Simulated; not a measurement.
Computed properties of In2Au

```
In Au
1.0
     0.00000    3.25100    3.25100
     3.25100    0.00000    3.25100
     3.25100    3.25100    0.00000
In Au
2 1
Direct
  0.25000 0.25000 0.25000
  0.75000 0.75000 0.75000
  0.00000 0.00000 0.00000
```

Atom numbers follow the list: In1, In2, Au3.

The geometry is COD entry 9009001, unchecked; take it as a test cell.

Spin–orbit coupling is left out, though it moves levels of the heavy atoms by tenths of an eV or more.

Methods: DFT, PBE, all-electron LAPW, scalar-relativistic; DFT, PBE, PAW with the program's default frozen-core files, scalar-relativistic.

For LAPW: a Γ-centred 10×10×10 k mesh, Fermi–Dirac smearing of 0.05 eV, basis error target 0.5 meV/atom, no spin polarisation. PAW takes a cutoff of 420 eV at this cell. The runs share mesh, smearing and spin set-up. Values come from LAPW unless marked.

```
Pressure at this cell                             : 56.3 kbar
Bader charges (from the PAW run)                  : In1 +0.54, Au3 -1.07 e
Density of states at the Fermi level (0.2 eV bin) : 0.99 states/eV per cell
Volume per atom                                   : 22.91 Å³
```

Task: Band gap: what does the calculation give?

Result: none: with an odd electron count and no spin polarisation the bands can't all be full, a metal in this set-up (spin order or a larger cell could open a gap).

Task: Predict this quantity. Löwdin charges (with 0.13 e of the cell spilling out of the atomic basis, so their sizes and signs hang on that basis).

Result: In1 -0.26, Au3 0.66 e.

Cost: of two timed runs behind this (inputs of 3 atoms), the shorter needed 25 s of wall time and the longer 67 s, on one thread of Arm Neoverse V2. Launch command: `dft run input.yaml --threads 1 --pin off --max-ram 4096MiB --backend cpu --events-out ev --progress --plain --runs-dir out`. The hosts were shared, and the program was a development build.
